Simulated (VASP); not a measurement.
Input of a VASP 6.6.1 run:

INCAR

```
SYSTEM = WO3
ALGO = Fast
EDIFF = 1E-7
ENCUT = 520
GGA = PS
ICORELEVEL = 1
ISIF = 2
ISMEAR = 0
LASPH = .TRUE.
LCHARG = .FALSE.
LREAL = .FALSE.
LWAVE = .FALSE.
NELM = 80
PREC = Accurate
SIGMA = 0.02
```

File KPOINTS:

```
k-points
0
G
  4 4 5
  0 0 0
```

File POSCAR:

```
WO3
1.0
    5.3031000000      0.0000000000      0.0000000000
    0.0000000000      5.3031000000      0.0000000000
    0.0000000000      0.0000000000      3.9348000000
W O
2 6
Direct
    0.0000000000      0.5000000000      0.0664000000
    0.5000000000      0.0000000000      0.9336000000
    0.0000000000      0.5000000000      0.5060000000
    0.5000000000      0.0000000000      0.4940000000
    0.2500000000      0.2500000000      0.0000000000
    0.7500000000      0.2500000000      0.0000000000
    0.7500000000      0.7500000000      0.0000000000
    0.2500000000      0.7500000000      0.0000000000
```

Potentials or basis: VASP PAW PBE potentials, release 64 (W_sv, O).

Run with:

```sh
$ cat potpaw_PBE.64/W_sv/POTCAR potpaw_PBE.64/O/POTCAR > POTCAR
$ mpirun -np 1 vasp_std > vasp.out
```

**Question.** Predict the band gap on the k mesh.

**Answer.** 0.54 eV, indirect (least direct gap 0.54 eV).

**Question.** What does it give for the pressure?

**Answer.** 4.6 GPa.

**Question.** Estimate the largest force.

**Answer.** 1.402 eV/Å.

Stress tensor (GPa, compression positive):
```
3.15 0.00 0.00
0.00 3.15 0.00
0.00 0.00 7.49
```

Caveat: the PAW data sets were made with another functional, which shifts forces and pressure a little; spin-orbit coupling is left out, which moves the levels of the heavy elements; an odd mesh through Γ misses points on the zone boundary, where band edges often lie; the cell was measured hot, at 1200 K. Expect the measured gap to be larger: semilocal functionals such as PBEsol lack the derivative discontinuity.

Time and hardware: the VASP run behind this (8 atoms in its input) needed 71 s of wall time on one MPI rank of Intel Xeon 6975P-C (Granite Rapids). The host was shared with other jobs.
